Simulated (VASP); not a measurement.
# TiSi (Cmmm) in VASP: a series of runs

One crystal, TiSi, is run at these levels: PBE; tasks: single point.

Program: VASP 6.6.1. These are calculated values, not measurements. Logs are shortened: lines on timing, memory, paths and dates and some standing lists are left out, and cuts for length are marked.

## (1) Starting point

The structure is orthorhombic, space group Cmmm (No. 65). Conventional cell: a = 3.632 Å, b = 4.235 Å, c = 3.804 Å, α = 90.00°, β = 90.00°, γ = 90.00°. Ti (site symmetry mmm) has 8 Si at 2.63 to 2.85 Å and 4 Ti at 2.79 Å as nearest neighbours. Around Si (site symmetry mmm) lie 8 Ti at 2.63 to 2.85 Å and 4 Si at 2.79 Å.

The cell comes from a database or a generator and needn't be the stable form of this composition.

## (2) Single point, PBE

Contents of INCAR:

```
ADDGRID = F ; ALGO = Normal
EDIFF = 1E-6 ; ENCUT = 460
GGA = PE ; ISIF = 2
ISMEAR = -1 ; LASPH = T
LCHARG = F ; LREAL = F
LWAVE = F ; NELM = 100
PREC = Accurate ; SIGMA = 0.05
```

Contents of KPOINTS:

```
k-points
0
Gamma
  12 12 9
```

Contents of POSCAR:

```
TiSi
1.0
    1.8161780000     -2.1176240000      0.0000000000
    1.8161780000      2.1176240000      0.0000000000
    0.0000000000      0.0000000000      3.8039340000
Ti Si
1 1
Direct
    0.4834930000      0.4984350000      0.0139910000
   -0.0019200000      0.0131110000      0.5008130000
```

Potentials or basis: VASP PAW PBE potentials, release 64 (Ti_sv, Si).

Started as:

```
> cat potpaw_PBE.64/Ti_sv/POTCAR potpaw_PBE.64/Si/POTCAR > POTCAR
> mpirun -np 1 vasp_std > vasp.out
```

OUTCAR:

```text
EDIFF = 1E-6
   ENCUT = 460
   GGA = PE
   ISIF = 2
   ISMEAR = -1
   LASPH = T
   LREAL = F
   NELM = 100
   PREC = Accurate

 Found    650 irreducible k-points:

 Following reciprocal coordinates:
            Coordinates               Weight
  0.000000  0.000000  0.000000      1.000000
  0.083333 -0.000000  0.000000      2.000000
 -0.000000  0.083333  0.000000      2.000000
  0.166667 -0.000000  0.000000      2.000000
 -0.000000  0.166667  0.000000      2.000000
  0.250000 -0.000000  0.000000      2.000000
   k-points           NKPTS =    650   k-points in BZ     NKDIM =    650   number of bands    NBANDS=     12
   number of dos      NEDOS =    301   number of ions     NIONS =      2
   total plane-waves  NPLWV =  11200
   dimension x,y,z NGX =    20 NGY =   20 NGZ =   28
   dimension x,y,z NGXF=    40 NGYF=   40 NGZF=   56
   ions per type =               1   1
   NGX,Y,Z   is equivalent  to a cutoff of  11.92, 11.92, 12.24 a.u.
   NGXF,Y,Z  is equivalent  to a cutoff of  23.84, 23.84, 24.47 a.u.
 SYSTEM =  unknown system
   PREC   = accura    normal or accurate (medium, high low for compatibility)
   ISTART =      0    job   : 0-new  1-cont  2-samecut
   ICHARG =      2    charge: 1-file 2-atom 10-const
   ISPIN  =      1    spin polarized calculation?
   LNONCOLLINEAR =      F non collinear calculations
   LSORBIT =      F    spin-orbit coupling
   LASPH  =      T    aspherical Exc in radial PAW
   ENCUT  =  460.0 eV  33.81 Ry    5.81 a.u.   4.88  4.88  6.65*2*pi/ulx,y,z
   NELM   =    100;   NELMIN=  2; NELMDL= -5     # of ELM steps
   EDIFF  = 0.1E-05   stopping-criterion for ELM
   LREAL  =      F    real-space projection
[... 7 lines left out ...]
   TEBEG  =    0.0;   TEEND  =   0.0 temperature during run
   PSTRESS=    0.0 pullay stress
   NELECT =      16.0000    total number of electrons
   NUPDOWN=      -1.0000    fix difference up-down
   EMIN   =  10.00;   EMAX   =-10.00  energy-range for DOS
   EFERMI =   0.00;   METHOD = LEGACY
   ISMEAR =    -1;   SIGMA  =   0.05  broadening in eV -4-tet -1-fermi 0-gaus
   EFERMI_NEDOS =   21; number of points for ismear=-14 and -15
   IALGO  =     38    algorithm
   IMIX   =      4    mixing-type and parameters
     AMIX     =   0.40;   BMIX     =  1.00
     AMIX_MAG =   1.60;   BMIX_MAG =  1.00
  volume/ion in A,a.u.               =      14.63        98.73
  Fermi-wavevector in a.u.,A,eV,Ry     =   1.338725  2.529824 24.384157  1.792185
  Thomas-Fermi vector in A             =   2.467173
   LORBIT       =      0    0 simple, 1 ext, 2 COOP (PROOUT), +10 PAW based schemes
   GGA     = PE    functional components
   LHFCALC =     F    Hartree Fock is set to
   AEXX    =    0.0000 exact exchange contribution
   IVDW    =     0    specifies the selected vdW correction
   LEPSILON=     F    determine dielectric tensor
   LRPA    =     F    only Hartree local field effects (RPA)
 non-spin polarized calculation
  energy-cutoff  :      460.00
  volume of cell :       29.26
 maximum number of plane-waves:       672
   NGX =  9   NGY =  9   NGZ = 13

 number of electron      16.0000003 magnetization

 Free energy of the ion-electron system (eV)
  ---------------------------------------------------
  ext. energy  EPLUGINS =         0.00000000
  ---------------------------------------------------
  free energy    TOTEN  =       -14.30504209 eV

  energy without entropy =      -14.29578362  energy(sigma->0) =      -14.30041286

 E-fermi :  10.1350     XC(G=0): -11.7294

 val. band max:       10.1264243028   @ k =   0.2500   0.2500   0.4444
 cond. band min:      10.1358114202   @ k =  -0.4167   0.3333   0.1111
 fundamental gap:      0.0093871174
 Fermi energy:        10.1349914689

 k-point     1 :       0.0000    0.0000    0.0000
  band No.  band energies     occupation
      1     -46.5875      2.00000
      2     -22.9953      2.00000
      3     -22.5839      2.00000
      4     -22.4794      2.00000
      5      -1.5987      2.00000
      6       7.6904      2.00000
      7       8.4803      2.00000
      8       8.9854      2.00000
      9      11.7715      0.00000
     10      12.4510      0.00000
     11      13.0222      0.00000
     12      15.2957      0.00000

 k-point     2 :       0.0833   -0.0000    0.0000
  band No.  band energies     occupation
      1     -46.5828      2.00000
      2     -22.9905      2.00000
      3     -22.6040      2.00000
      4     -22.4949      2.00000
      5      -1.4593      2.00000
      6       7.7934      2.00000
      7       8.3899      2.00000
      8       8.9823      2.00000
      9      11.8979      0.00000
     10      12.4769      0.00000
     11      12.8561      0.00000
     12      14.4900      0.00000

 k-point     3 :      -0.0000    0.0833    0.0000
  band No.  band energies     occupation
      1     -46.5828      2.00000
      2     -22.9905      2.00000
      3     -22.6040      2.00000
      4     -22.4949      2.00000
      5      -1.4593      2.00000
      6       7.7934      2.00000
      7       8.3899      2.00000
      8       8.9822      2.00000
      9      11.8979      0.00000
     10      12.4769      0.00000
     11      12.8561      0.00000
     12      14.4900      0.00000

 k-point     4 :       0.1667   -0.0000    0.0000
  band No.  band energies     occupation
      1     -46.5702      2.00000
      2     -22.9776      2.00000
      3     -22.6860      2.00000
      4     -22.5093      2.00000
      5      -1.0461      2.00000
      6       7.9710      2.00000
      7       8.2223      2.00000
      8       8.8294      2.00000
      9      12.1581      0.00000
     10      12.5070      0.00000
     11      12.6228      0.00000
     12      13.1061      0.00000

 k-point     5 :      -0.0000    0.1667    0.0000
  band No.  band energies     occupation
      1     -46.5702      2.00000
      2     -22.9776      2.00000
      3     -22.6860      2.00000
      4     -22.5093      2.00000
      5      -1.0461      2.00000
      6       7.9710      2.00000
      7       8.2223      2.00000
      8       8.8294      2.00000
      9      12.1581      0.00000
     10      12.5070      0.00000
     11      12.6228      0.00000
     12      13.1062      0.00000

 k-point     6 :       0.2500   -0.0000    0.0000
  band No.  band energies     occupation
      1     -46.5528      2.00000
      2     -22.9598      2.00000
      3     -22.8172      2.00000
      4     -22.5077      2.00000
      5      -0.3733      2.00000
      6       7.6754      2.00000
      7       7.8754      2.00000
      8       8.7099      2.00000
      9      12.1430      0.00000
     10      12.3165      0.00000
     11      12.4951      0.00000
     12      13.1928      0.00000

 [... further k-points ...]
[... 5 lines left out ...]
  --------------------------------------------------------------------------------------
  -------------------------------------------------------------------------------------
  Total        0.0792083     -0.0929601      0.0938888     -0.0002267     -0.0001715     -0.0776180
  in kB        4.3372143     -5.0902266      5.1410785     -0.0124115     -0.0093931     -4.2501366
  external PRESSURE =       1.4626888 kB  Pullay stress =       0.0000000 kB

 VOLUME and BASIS-vectors are now :
 -----------------------------------------------------------------------------
  energy-cutoff  :      460.00
  volume of cell :       29.26
      direct lattice vectors                 reciprocal lattice vectors
     1.816178000 -2.117624000  0.000000000     0.275303412 -0.236113682  0.000000000
     1.816178000  2.117624000  0.000000000     0.275303412  0.236113682  0.000000000
     0.000000000  0.000000000  3.803934000     0.000000000  0.000000000  0.262885739

 POSITION                                       TOTAL-FORCE (eV/Angst)
 -----------------------------------------------------------------------------------
      1.78336      0.03164      0.05322         0.326119      0.000167     -0.400090
      1.83650     -2.08579      1.90506        -0.326119     -0.000167      0.400090
 -----------------------------------------------------------------------------------
    total drift:                                0.000014      0.000043      0.000292

  FREE ENERGIE OF THE ION-ELECTRON SYSTEM (eV)
  ---------------------------------------------------
  free  energy   TOTEN  =       -14.3050420897 eV

  energy  without entropy=      -14.2957836241  energy(sigma->0) =      -14.30041286
```

Wall time 58 s (1 thread of Intel Xeon 6975P-C (Granite Rapids), shared host); peak memory 0.31 GiB.

These settings aren't checked as converged: the numbers below hold their error.

What came out:

| Item | Value |
| --- | --- |
| Free energy | -14.3050 eV |
| Pressure | 0.1 GPa |
| Largest force | 0.516 eV/Å |
| Band gap on the k mesh | none (metal or under the smearing width) |

## (3) Single point, PBE

INCAR, as its differences from that of step 2:

```diff
@@ -6,2 +6,2 @@
 LWAVE = F ; NELM = 100
-PREC = Accurate ; SIGMA = 0.05
+PREC = Accurate ; SIGMA = 0.02
```

KPOINTS is that of step 2.

Contents of POSCAR:

```
TiSi
1.0
    1.8161780000     -2.1176240000      0.0000000000
    1.8161780000      2.1176240000      0.0000000000
    0.0000000000      0.0000000000      3.8039340000
Ti Si
1 1
Direct
    0.5000000000      0.5000000000      0.0000000000
    0.0000000000      0.0000000000      0.5000000000
```

Potentials or basis: VASP PAW PBE potentials, release 64 (Ti_sv, Si).

Started as:

```
> cat potpaw_PBE.64/Ti_sv/POTCAR potpaw_PBE.64/Si/POTCAR > POTCAR
> mpirun -np 1 vasp_std > vasp.out
```

Run time: 20 s. Hardware: 1 thread of Intel Xeon 6975P-C (Granite Rapids), shared host; peak memory 0.19 GiB.

These settings aren't checked as converged: the numbers below hold their error.

Results:

| Quantity | Value |
| --- | --- |
| Free energy | -14.3194 eV |
| Pressure | -0.2 GPa |
| Band gap on the k mesh | none (metal or under the smearing width) |

## (4) Single point, PBE

INCAR is that of step 3.

KPOINTS is that of step 3.

Contents of POSCAR:

```
TiSi
1.0
    1.8161780000     -2.1176240000      0.0000000000
    1.8161780000      2.1176240000      0.0000000000
    0.0000000000      0.0000000000      3.8039340000
Ti Si
1 1
Direct
    0.4834930000      0.4984350000      0.0139910000
   -0.0019200000      0.0131110000      0.5008130000
```

Potentials or basis: VASP PAW PBE potentials, release 64 (Ti_sv, Si).

Started as:

```
> cat potpaw_PBE.64/Ti_sv/POTCAR potpaw_PBE.64/Si/POTCAR > POTCAR
> mpirun -np 1 vasp_std > vasp.out
```

OUTCAR:

```text
EDIFF = 1E-6
   ENCUT = 460
   GGA = PE
   ISIF = 2
   ISMEAR = -1
   LASPH = T
   LREAL = F
   NELM = 100
   PREC = Accurate

 Found    650 irreducible k-points:

 Following reciprocal coordinates:
            Coordinates               Weight
  0.000000  0.000000  0.000000      1.000000
  0.083333 -0.000000  0.000000      2.000000
 -0.000000  0.083333  0.000000      2.000000
  0.166667 -0.000000  0.000000      2.000000
 -0.000000  0.166667  0.000000      2.000000
[... 156 lines left out ...]
      6       7.6750      2.00000
      7       7.8746      2.00000
      8       8.7085      2.00000
      9      12.1409      0.00000
     10      12.3142      0.00000
     11      12.4937      0.00000
     12      13.1913      0.00000

 [... further k-points ...]
[... 5 lines left out ...]
  --------------------------------------------------------------------------------------
  -------------------------------------------------------------------------------------
  Total        0.0715730     -0.0893578      0.0879925     -0.0002336     -0.0001625     -0.0791678
  in kB        3.9191293     -4.8929722      4.8182115     -0.0127903     -0.0088971     -4.3349963
  external PRESSURE =       1.2814562 kB  Pullay stress =       0.0000000 kB

 VOLUME and BASIS-vectors are now :
 -----------------------------------------------------------------------------
  energy-cutoff  :      460.00
  volume of cell :       29.26
      direct lattice vectors                 reciprocal lattice vectors
     1.816178000 -2.117624000  0.000000000     0.275303412 -0.236113682  0.000000000
     1.816178000  2.117624000  0.000000000     0.275303412  0.236113682  0.000000000
     0.000000000  0.000000000  3.803934000     0.000000000  0.000000000  0.262885739

 POSITION                                       TOTAL-FORCE (eV/Angst)
 -----------------------------------------------------------------------------------
      1.78336      0.03164      0.05322         0.323486      0.000155     -0.392847
      1.83650     -2.08579      1.90506        -0.323486     -0.000155      0.392847
 -----------------------------------------------------------------------------------
    total drift:                                0.000006      0.000043      0.000278

  FREE ENERGIE OF THE ION-ELECTRON SYSTEM (eV)
  ---------------------------------------------------
  free  energy   TOTEN  =       -14.3010451997 eV

  energy  without entropy=      -14.2994012239  energy(sigma->0) =      -14.30022321
```

Run time: 57 s. Hardware: 1 thread of Intel Xeon 6975P-C (Granite Rapids), shared host; peak memory 0.31 GiB.

These settings aren't checked as converged: the numbers below hold their error.

Results:

- Free energy: -14.3010 eV
- Pressure: 0.1 GPa
- Largest force: 0.509 eV/Å
- Band gap on the k mesh: none (metal or under the smearing width)

## (5) Single point, PBE

INCAR, as its differences from that of step 4:

```diff
@@ -6,2 +6,2 @@
 LWAVE = F ; NELM = 100
-PREC = Accurate ; SIGMA = 0.02
+PREC = Low ; SIGMA = 0.15
```

KPOINTS is that of step 4.

Contents of POSCAR:

```
TiSi
1.0
    1.8161780000     -2.1176240000      0.0000000000
    1.8161780000      2.1176240000      0.0000000000
    0.0000000000      0.0000000000      3.8039340000
Ti Si
1 1
Direct
    0.5000000000      0.5000000000      0.0000000000
    0.0000000000      0.0000000000      0.5000000000
```

Started as:

```
> cat potpaw_PBE.64/Ti_sv/POTCAR potpaw_PBE.64/Si/POTCAR > POTCAR
> mpirun -np 1 vasp_std > vasp.out
```

Wall time 10 s (1 thread of Intel Xeon 6975P-C (Granite Rapids), shared host); peak memory 0.16 GiB.

The run converged, but some of its settings lie outside the range that counts as converged, so its numbers aren't taken as properties of the crystal.

Results:

- Free energy: -14.3643 eV
- Pressure: 0.0 GPa
- Band gap on the k mesh: none (metal or under the smearing width)

## (6) Single point, PBE

INCAR is that of step 5.

KPOINTS is that of step 5.

Contents of POSCAR:

```
TiSi
1.0
    1.8161780000     -2.1176240000      0.0000000000
    1.8161780000      2.1176240000      0.0000000000
    0.0000000000      0.0000000000      3.8039340000
Ti Si
1 1
Direct
    0.4834930000      0.4984350000      0.0139910000
   -0.0019200000      0.0131110000      0.5008130000
```

Potentials or basis: VASP PAW PBE potentials, release 64 (Ti_sv, Si).

Started as:

```
> cat potpaw_PBE.64/Ti_sv/POTCAR potpaw_PBE.64/Si/POTCAR > POTCAR
> mpirun -np 1 vasp_std > vasp.out
```

Run time: 28 s. Hardware: 1 thread of Intel Xeon 6975P-C (Granite Rapids), shared host; peak memory 0.28 GiB.

The run converged, but some of its settings lie outside the range that counts as converged, so its numbers aren't taken as properties of the crystal.

Results:

```
Free energy            : -14.3448 eV
Pressure               : 0.4 GPa
Largest force          : 0.536 eV/Å
Band gap on the k mesh : none (metal or under the smearing width)
```
